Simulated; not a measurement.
# BeCo: strain energy, fitted

BeCo, Pm-3m, a = 2.566 Å. The structure is a COD entry; whether it is the stable form wasn't checked. The program: PBEsol, PAW, 420 eV, Γ-centred 20×20×20 mesh on 2 atoms, Gaussian smearing 0.10 eV; collinear spin, largest moment 0.4 μB. Series: uniaxial strain along a, with b, c and atoms relaxed; x is the strain in per cent. y is the free energy over the unstrained cell, V0 = 8.447 Å³/atom.

```
x (%) y (meV/atom)
 -3.0             ?
 -2.0          2.74
 -1.0          0.66
  0.0          0.00
  1.0          0.64
  2.0          2.47
  3.0          5.39
```

Q: Fit y = c2 x² + c3 x³ to the other rows, turn c2 into a modulus, and predict the missing energy.

A: Least squares on the rows shown. y = 0.6507 x² − 0.01718 x³. In eV per unit strain² c2 is 6.507; this is Young's modulus along the axis (E = ½ Y V0 ε²): 2 × 6.507 × 160.2 / (8.447) = 247 GPa. At x = -3.0 the fit asked for gives 6.32 meV/atom. The run gave 6.36 meV/atom, so the fit is 0.04 meV/atom too low, a small miss on the scale of the series.

Wall-clock times with 2 atoms in the input, where recorded: PBEsol single point, 17 s on one thread of Arm Neoverse V1; PBEsol cell relaxation (6 runs), 1.8 to 2 min each on one thread of Arm Neoverse V2. The times give a sense of scale, and aren't a controlled comparison. The hosts were shared with other jobs. The program was a development build.
